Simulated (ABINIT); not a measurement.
# TiPd (Pm-3m) in ABINIT: notebook

One crystal, TiPd, is run at these levels: PBEsol; tasks: relaxation of cell and atoms, single point.

All numbers are computed with ABINIT 10.8.3 (patched build); they aren't measurements. Logs are shortened: lines on timing, memory, paths and dates and some standing lists are left out, and cuts for length are marked. The log counts tension as positive stress, the text compression.

### 1 The structure

It takes space group Pm-3m (No. 221, cubic). Conventional cell: a = 3.180 Å, b = 3.180 Å, c = 3.180 Å, α = 90.00°, β = 90.00°, γ = 90.00°. Pd (site symmetry m-3m) has 8 Ti at 2.75 Å as nearest neighbours. Ti (site symmetry m-3m) has 8 Pd at 2.75 Å as nearest neighbours.

### 2 Relaxation of cell and atoms, PBEsol

The input, run.abi:

```
# Pseudopotentials
pp_dirpath "./"
pseudos "Pd.upf, Ti.upf"

# Structure
acell 3.18 3.18 3.18 Angstrom
rprim
     1.0000000000     0.0000000000     0.0000000000
     0.0000000000     1.0000000000     0.0000000000
     0.0000000000     0.0000000000     1.0000000000
ntypat 2
znucl 46 22
natom 2
typat 1 2
chkprim 0
chksymtnons 0
tolsym 1.0e-6
xred
            0.0            0.0            0.0
            1/2            1/2            1/2

# Plane-wave basis
ecut 42.0
ecutsm 0.5

# k points
kptopt 1
ngkpt 6 6 6
nshiftk 1
shiftk 0.0 0.0 0.0

# Exchange and correlation
ixc -116133

# Bands and occupations
nband 19
occopt 3
tsmear 0.00183747

# SCF cycle
nstep 80
tolvrs 1.0e-12

# Output
iomode 3
prteig 0
prtebands 0
prtwf 0
prtden 0

# Relaxation
ionmov 2
optcell 2
ntime 50
tolmxf 2.0e-5
dilatmx 1.08
```

Potentials or basis: PseudoDojo NC SR PBEsol v0.4.1 standard.

Launch:

```console
> mpirun --bind-to none -np 4 abinit run.abi > log 2>&1
```

run.abo:

```text
.Version 10.8.3 of ABINIT
 Symmetries : space group Pm -3 m (#221); Bravais cP (primitive cubic)
================================================================================
 Values of the parameters that define the memory need of the present run
     intxc =       0    ionmov =       2      iscf =       7    lmnmax =       6
     lnmax =       6     mgfft =      40  mpssoang =       3    mqgrid =    3001
     natom =       2  nloc_mem =       1    nspden =       1   nspinor =       1
    nsppol =       1      nsym =      48    n1xccc =    2501    ntypat =       2
    occopt =       3   xclevel =       2
       mpw =        3596          nfft =       64000          nkpt =          20
================================================================================
================================================================================

--------------------------------------------------------------------------------
------------- Echo of variables that govern the present computation ------------
--------------------------------------------------------------------------------
 -outvars: echo values of preprocessed input variables --------
            acell      6.0093290804E+00  6.0093290804E+00  6.0093290804E+00 Bohr
              amu      1.06420000E+02  4.78800000E+01
          chkprim           0
      chksymtnons           0
          dilatmx      1.08000000E+00
             ecut      4.20000000E+01 Hartree
           ecutsm      5.00000000E-01 Hartree
           ionmov           2
              ixc     -116133
         kptrlatt        6    0    0      0    6    0      0    0    6
          kptrlen      3.60559745E+01
            natom           2
            nband          19
            ngfft          40      40      40
             nkpt          20
            nstep          80
             nsym          48
            ntime          50
           ntypat           2
           occopt           3
          optcell           2
           prtden           0
        prtebands           0
           prteig           0
            prtwf           0
          spgroup         221
           tolmxf      2.00000000E-05
           tolsym      1.00000000E-06
           tolvrs      1.00000000E-12
           tsmear      1.83747000E-03 Hartree
            typat      1  2
           xangst      0.0000000000E+00  0.0000000000E+00  0.0000000000E+00
                       1.5900000000E+00  1.5900000000E+00  1.5900000000E+00
            xcart      0.0000000000E+00  0.0000000000E+00  0.0000000000E+00
                       3.0046645402E+00  3.0046645402E+00  3.0046645402E+00
             xred      0.0000000000E+00  0.0000000000E+00  0.0000000000E+00
                       5.0000000000E-01  5.0000000000E-01  5.0000000000E-01
            znucl       46.00000   22.00000

================================================================================

 chkinp: Checking input parameters for consistency.

================================================================================
== DATASET  1 ==================================================================

--- !DatasetInfo
iteration_state: {dtset: 1, }
dimensions: {natom: 2, nkpt: 20, mband: 19, nsppol: 1, nspinor: 1, nspden: 1, mpw: 3596, }
cutoff_energies: {ecut:  42.0, pawecutdg:  -1.0, }
electrons: {nelect:   3.00000000E+01, charge:   0.00000000E+00, occopt:   3.00000000E+00, tsmear:   1.83747000E-03, }
meta: {optdriver: 0, ionmov: 2, optcell: 2, iscf: 7, paral_kgb: 0, }
...

 Real(R)+Recip(G) space primitive vectors, cartesian coordinates (Bohr,Bohr^-1):
 R(1)=  6.0093291  0.0000000  0.0000000  G(1)=  0.1664079  0.0000000  0.0000000
 R(2)=  0.0000000  6.0093291  0.0000000  G(2)=  0.0000000  0.1664079  0.0000000
 R(3)=  0.0000000  0.0000000  6.0093291  G(3)=  0.0000000  0.0000000  0.1664079
 Unit cell volume ucvol=  2.1700911E+02 bohr^3
 Angles (23,13,12)=  9.00000000E+01  9.00000000E+01  9.00000000E+01 degrees

 getcut: wavevector=  0.0000  0.0000  0.0000  ngfft=  40  40  40
         ecut(hartree)=     48.989   => boxcut(ratio)=   2.11262

--- Pseudopotential description ------------------------------------------------
- pspini: atom type   1  psp file is ./Pd.upf
  46.00000  18.00000  180301                  znucl, zion, pspdat
12 -116133 2 -1 1238                          pspcod,pspxc,lmax,lloc,mmax
     nproj     2     2     2

- pspini: atom type   2  psp file is ./Ti.upf
  22.00000  12.00000  180301                  znucl, zion, pspdat
12 -116133 2 -1 1586                          pspcod,pspxc,lmax,lloc,mmax
     nproj     2     2     2

   1.22825428E+03                                ecore*ucvol(ha*bohr**3)
--------------------------------------------------------------------------------

================================================================================

=== [ionmov= 2] Broyden-Fletcher-Goldfarb-Shanno method (forces)
================================================================================

--- Iteration: ( 1/50) Internal Cycle: (1/1)
--------------------------------------------------------------------------------

---SELF-CONSISTENT-FIELD CONVERGENCE--------------------------------------------

--- !BeginCycle
iteration_state: {dtset: 1, itime: 1, icycle: 1, }
solver: {iscf: 7, nstep: 80, nline: 4, wfoptalg: 0, }
tolerances: {tolvrs: 1.00E-12, }
...

     iter   Etot(hartree)      deltaE(h)  residm     vres2
 ETOT  1  -192.05921434949    -1.921E+02 2.359E-01 1.208E+04
 ETOT  2  -190.66205274180     1.397E+00 4.228E-01 2.899E+04
 ETOT  3  -193.43922296410    -2.777E+00 7.857E-02 5.521E+03
 ETOT  4  -193.91001530065    -4.708E-01 9.071E-01 2.038E+03
 ETOT  5  -194.19509230445    -2.851E-01 5.200E-02 5.893E+00
 ETOT  6  -194.18580346406     9.289E-03 4.289E-02 8.036E+01
 ETOT  7  -194.19592410808    -1.012E-02 1.253E-02 9.914E+00
 ETOT  8  -194.19724000706    -1.316E-03 4.501E-03 8.084E-01
 ETOT  9  -194.19736030842    -1.203E-04 4.216E-03 1.062E-02
 ETOT 10  -194.19736154720    -1.239E-06 4.298E-03 3.347E-03
 ETOT 11  -194.19736208215    -5.350E-07 2.623E-03 4.376E-05
 ETOT 12  -194.19736209246    -1.031E-08 1.852E-03 5.159E-06
 ETOT 13  -194.19736209383    -1.368E-09 9.434E-04 2.620E-07
 ETOT 14  -194.19736209399    -1.575E-10 5.781E-04 2.139E-07
 ETOT 15  -194.19736209404    -5.213E-11 2.794E-04 3.156E-08
 ETOT 16  -194.19736209406    -1.549E-11 1.717E-04 5.227E-09
 ETOT 17  -194.19736209406    -1.563E-12 8.046E-05 1.957E-09
 ETOT 18  -194.19736209405     6.935E-12 5.147E-05 1.639E-10
 ETOT 19  -194.19736209405    -2.245E-12 2.336E-05 5.903E-11
 ETOT 20  -194.19736209406    -4.945E-12 3.507E-05 5.478E-16

 At SCF step   20       vres2   =  5.48E-16 < tolvrs=  1.00E-12 =>converged.

 Cartesian components of stress tensor (hartree/bohr^3)
  sigma(1 1)=  2.48830806E-04  sigma(3 2)=  0.00000000E+00
  sigma(2 2)=  2.48830806E-04  sigma(3 1)=  0.00000000E+00
  sigma(3 3)=  2.48830806E-04  sigma(2 1)=  0.00000000E+00

--- !ResultsGS
iteration_state: {dtset: 1, itime: 1, icycle: 1, }
comment   : Summary of ground state results
lattice_vectors:
- [  6.0093291,   0.0000000,   0.0000000, ]
- [  0.0000000,   6.0093291,   0.0000000, ]
- [  0.0000000,   0.0000000,   6.0093291, ]
lattice_lengths: [   6.00933,    6.00933,    6.00933, ]
lattice_angles: [ 90.000,  90.000,  90.000, ] # degrees, (23, 13, 12)
lattice_volume:   2.1700911E+02
convergence: {deltae: -4.945E-12, res2:  5.478E-16, residm:  3.507E-05, diffor: null, }
etotal    :  -1.94197362E+02
entropy   :   0.00000000E+00
fermie    :   4.31950651E-01
cartesian_stress_tensor: # hartree/bohr^3
[... 427 lines left out ...]
 Cartesian coordinates (xcart) [bohr]
  0.00000000000000E+00  0.00000000000000E+00  0.00000000000000E+00
  2.95712762450288E+00  2.95712762450288E+00  2.95712762450288E+00
 Reduced coordinates (xred)
  0.00000000000000E+00  0.00000000000000E+00  0.00000000000000E+00
  5.00000000000000E-01  5.00000000000000E-01  5.00000000000000E-01
 Cartesian forces (fcart) [Ha/bohr]; max,rms= 0.00000E+00 0.00000E+00 (free atoms)
 -0.00000000000000E+00 -0.00000000000000E+00 -0.00000000000000E+00
 -0.00000000000000E+00 -0.00000000000000E+00 -0.00000000000000E+00
 Gradient of E wrt nuclear positions in reduced coordinates (gred)
  0.00000000000000E+00  0.00000000000000E+00  0.00000000000000E+00
  0.00000000000000E+00  0.00000000000000E+00  0.00000000000000E+00
 Scale of Primitive Cell (acell) [bohr]
  5.91425524900575E+00  5.91425524900575E+00  5.91425524900575E+00
 Real space primitive translations (rprimd) [bohr]
  5.91425524900575E+00  0.00000000000000E+00  0.00000000000000E+00
  0.00000000000000E+00  5.91425524900575E+00  0.00000000000000E+00
  0.00000000000000E+00  0.00000000000000E+00  5.91425524900575E+00
 Unitary Cell Volume (ucvol) [Bohr^3]=  2.06871275405109E+02
 Angles (23,13,12)= [degrees]
  9.00000000000000E+01  9.00000000000000E+01  9.00000000000000E+01
 Lengths [Bohr]
  5.91425524900575E+00  5.91425524900575E+00  5.91425524900575E+00
 Stress tensor in cartesian coordinates (strten) [Ha/bohr^3]
  6.64896901425571E-10  0.00000000000000E+00  0.00000000000000E+00
  0.00000000000000E+00  6.64896908364465E-10  0.00000000000000E+00
  0.00000000000000E+00  0.00000000000000E+00  6.64896922242253E-10
 Total energy (etotal) [Ha]= -1.94198680446515E+02

 Difference of energy with previous step (new-old):
           Absolute (Ha)=-2.01987E-09
           Relative     =-1.04011E-11

 At Broyd/MD step   5, gradients are converged :
  max grad (force/stress) = 6.6490E-08 < tolmxf= 2.0000E-05 ha/bohr (free atoms)

================================================================================

 ----iterations are completed or convergence reached----

 Mean square residual over all n,k,spin=   26.746E-09; max=  10.120E-06
 reduced coordinates (array xred) for    2 atoms
       0.000000000000      0.000000000000      0.000000000000
       0.500000000000      0.500000000000      0.500000000000
 rms dE/dt=  0.0000E+00; max dE/dt=  0.0000E+00; dE/dt below (all hartree)
    1       0.000000000000      0.000000000000      0.000000000000
    2       0.000000000000      0.000000000000      0.000000000000

 cartesian coordinates (angstrom) at end:
    1      0.00000000000000     0.00000000000000     0.00000000000000
    2      1.56484454755704     1.56484454755704     1.56484454755704

 cartesian forces (hartree/bohr) at end:
    1     -0.00000000000000    -0.00000000000000    -0.00000000000000
    2     -0.00000000000000    -0.00000000000000    -0.00000000000000
 frms,max,avg= 0.0000000E+00 0.0000000E+00   0.000E+00  0.000E+00  0.000E+00 h/b

 cartesian forces (eV/Angstrom) at end:
    1     -0.00000000000000    -0.00000000000000    -0.00000000000000
    2     -0.00000000000000    -0.00000000000000    -0.00000000000000
 frms,max,avg= 0.0000000E+00 0.0000000E+00   0.000E+00  0.000E+00  0.000E+00 e/A
 length scales=  5.914255249006  5.914255249006  5.914255249006 bohr
              =  3.129689095114  3.129689095114  3.129689095114 angstroms
 Fermi (or HOMO) energy (hartree) =   0.46095   Average Vxc (hartree)=  -0.47939
 Eigenvalues (hartree) for nkpt=  20  k points:
 kpt#   1, nband= 19, wtk=  0.00463, kpt=  0.0000  0.0000  0.0000 (reduced coord)
  -2.67329   -1.64269   -1.41395   -1.41395   -1.41395   -0.77043   -0.77043   -0.77043
   0.17901    0.25770    0.25770    0.34107    0.34107    0.34107    0.47654    0.47654
   0.54327    0.54327    0.54327
      occupation numbers for kpt#   1
   2.00000    2.00000    2.00000    2.00000    2.00000    2.00000    2.00000    2.00000
   2.00000    2.00000    2.00000    2.00000    2.00000    2.00000    0.00041    0.00041
   0.00000    0.00000    0.00000
 prteigrs : prtvol=0 or 1, do not print more k-points.

--- !EnergyTerms
iteration_state     : {dtset: 1, itime: 5, icycle: 1, }
comment             : Components of total free energy in Hartree
kinetic             :  6.87386244142179E+01
hartree             :  3.94871869864385E+01
xc                  : -2.91319113428477E+01
Ewald energy        : -1.41547117004337E+02
psp_core            :  5.93728769719233E+00
local_psp           : -1.39340861668845E+02
non_local_psp       :  1.65935329225180E+00
internal            : -1.94197437625930E+02
'-kT*entropy'       : -1.24282058509498E-03
total_energy        : -1.94198680446515E+02
total_energy_eV     : -5.28441530208996E+03
band_energy         : -1.71240416781288E+01
...

 Cartesian components of stress tensor (hartree/bohr^3)
  sigma(1 1)=  6.64896901E-10  sigma(3 2)=  0.00000000E+00
  sigma(2 2)=  6.64896908E-10  sigma(3 1)=  0.00000000E+00
  sigma(3 3)=  6.64896922E-10  sigma(2 1)=  0.00000000E+00

-Cartesian components of stress tensor (GPa)         [Pressure= -1.9562E-05 GPa]
- sigma(1 1)=  1.95619422E-05  sigma(3 2)=  0.00000000E+00
- sigma(2 2)=  1.95619424E-05  sigma(3 1)=  0.00000000E+00
- sigma(3 3)=  1.95619428E-05  sigma(2 1)=  0.00000000E+00

== END DATASET(S) ==============================================================
================================================================================

 -outvars: echo values of variables after computation  --------
            acell      5.9142552490E+00  5.9142552490E+00  5.9142552490E+00 Bohr
           etotal     -1.9419868045E+02
            fcart     -0.0000000000E+00 -0.0000000000E+00 -0.0000000000E+00
                      -0.0000000000E+00 -0.0000000000E+00 -0.0000000000E+00
           strten      6.6489690143E-10  6.6489690836E-10  6.6489692224E-10
                       0.0000000000E+00  0.0000000000E+00  0.0000000000E+00
           xangst      0.0000000000E+00  0.0000000000E+00  0.0000000000E+00
                       1.5648445476E+00  1.5648445476E+00  1.5648445476E+00
             xred      0.0000000000E+00  0.0000000000E+00  0.0000000000E+00
                       5.0000000000E-01  5.0000000000E-01  5.0000000000E-01
 Calculation completed.
```

Run time: 48 s. Hardware: 4 MPI ranks of Intel Xeon 6975P-C (Granite Rapids), shared host; peak memory 0.32 GiB.

What came out:

```yaml
Free_energy: -5284.4153 eV
Relaxed_volume: 15.33 Å³/atom
Relaxed_cell: a = 3.130 Å, b = 3.130 Å, c = 3.130 Å, α = 90.00°, β = 90.00°, γ = 90.00°
Space_group_after_relaxing_to_0.05_Å: Pm-3m (No. 221)
Energy_gained_by_relaxing: 17.9 meV/atom
Ionic_steps: 5
Pressure_after_relaxing: 0.0 GPa
Band_gap_on_the_k_mesh: none (metal or under the smearing width)
```

Step by step:
```tsv
step	energy change (eV)	largest force (eV/Å)	pressure (GPa)	volume (Å³)
1	0.0000	0.0000	-7.32	32.16
2	-0.0256	0.0000	-4.08	31.44
3	-0.0358	0.0000	0.32	30.60
4	-0.0359	0.0000	-0.01	30.66
5	-0.0359	0.0000	0.00	30.66
```

Final structure:
```cif
data_structure
_symmetry_space_group_name_H-M 'P 1'
_symmetry_Int_Tables_number 1
_cell_length_a 3.1297
_cell_length_b 3.1297
_cell_length_c 3.1297
_cell_angle_alpha 90.000
_cell_angle_beta 90.000
_cell_angle_gamma 90.000
_cell_volume 30.66
loop_
_atom_site_label
_atom_site_type_symbol
_atom_site_fract_x
_atom_site_fract_y
_atom_site_fract_z
_atom_site_occupancy
Pd1 Pd 0.00000 0.00000 0.00000 1
Ti1 Ti 0.50000 0.50000 0.50000 1
```

### 3 Single point, PBEsol (cell relaxed)

The input, run.abi:

```
# Pseudopotentials
pp_dirpath "./"
pseudos "Pd.upf, Ti.upf"

# Structure
acell 3*1.0 Angstrom
rprim
     3.1296891000     0.0000000000     0.0000000000
     0.0000000000     3.1296891000     0.0000000000
     0.0000000000     0.0000000000     3.1296891000
ntypat 2
znucl 46 22
natom 2
typat 1 2
xred
     0.0000000000     0.0000000000     0.0000000000
     0.5000000000     0.5000000000     0.5000000000
chkprim 0
chksymtnons 0
tolsym 1.0e-6

# Plane-wave basis
ecut 42.0

# k points
kptopt 1
ngkpt 6 6 6
nshiftk 1
shiftk 0.0 0.0 0.0

# Exchange and correlation
ixc -116133

# Bands and occupations
nband 19
occopt 3
tsmear 0.05 eV

# SCF cycle
nstep 100
tolvrs 1.0e-10

# Output
iomode 3
prtwf 0
prtden 0
prteig 0
prtebands 0
enunit 2
prtvol 2
```

Potentials or basis: PseudoDojo NC SR PBEsol v0.4.1 standard.

Launch:

```console
> mpirun --bind-to none -np 4 abinit run.abi > log 2>&1
```

It took 9.9 s on 4 MPI ranks of Intel Xeon 6975P-C (Granite Rapids), shared host; peak memory 0.28 GiB.

Results (log left out):

```
Free energy                                           : -5284.4153 eV
Pressure                                              : 0.0 GPa
Band gap on the k mesh                                : none (metal or under the smearing width)
Valence electrons inside the program's atomic spheres : Pd 15.25; Ti 9.46
```

Levels at points of the mesh, in eV from the Fermi level:
```csv
k point,band 11,band 12,band 13,band 14,band 15,band 16,band 17,band 18,band 19
"(0.00, 0.00, 0.00)",-5.53,-3.26,-3.26,-3.26,0.42,0.42,2.24,2.24,2.24
"(0.50, 0.00, 0.00)",-3.71,-3.58,-3.58,-2.85,-1.00,-0.64,0.33,0.33,1.59
"(0.50, 0.50, 0.00)",-4.26,-4.26,-2.11,-0.82,0.38,0.38,0.88,2.28,2.28
"(0.50, 0.50, 0.50)",-4.68,-2.06,-2.06,-1.87,-1.87,-1.87,2.45,2.45,6.96
```
